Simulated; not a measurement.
Ge2Pt3: rattling a relaxed structure

It was relaxed at this level from a Materials Project cell.

These are results of DFT PBE, scalar-relativistic, plane waves, PAW, not measurements. Cutoff 420 eV; k points 12×12×6 on the computed 10-atom cell (Γ-centred); Gaussian smearing, width 0.10 eV; no spin polarisation.

The cell below (10 atoms, space group Cmcm (No. 63)) is relaxed within its symmetry.

```
CELL_PARAMETERS angstrom
1.76529 -6.15804 0.00000
1.76529 6.15804 0.00000
0.00000 0.00000 7.65684
ATOMIC_POSITIONS crystal
Ge 0.50000 0.50000 0.00000
Ge 0.50000 0.50000 0.50000
Ge 0.75662 0.24338 0.75000
Ge 0.24338 0.75662 0.25000
Pt 0.96614 0.03386 0.75000
Pt 0.03386 0.96614 0.25000
Pt 0.16035 0.83965 0.94095
Pt 0.83965 0.16035 0.05905
Pt 0.83965 0.16035 0.44095
Pt 0.16035 0.83965 0.55905
```

For the test it was strained at random (σ = 1.5 % a component), the atoms were moved at random (σ = 0.05 Å), and all was relaxed again on a coarse 6×6×4 mesh (in the run’s order of axes) with 0.20 eV smearing, with no symmetry imposed.

Spin–orbit coupling, which can matter for Pt, is left out.

Problem. What happens?

Solution. It returns, within 1 meV/atom of the unmoved cell on that mesh and with the same symmetry when read at 0.1 Å. So it is stable against the distortions that fit this cell and that this random move excites. Modes that don't fit the cell aren't tested.

Wall-clock times with 10 atoms in the input, where recorded: PBE single point, 7.3 s; PBE cell relaxation (2 runs), 2.2 to 3.1 min each. They ran on 4 threads of Intel Xeon Platinum 8375C (Ice Lake). The times give a sense of scale, and aren't a controlled comparison. The hosts were shared with other jobs. The program was a development build.
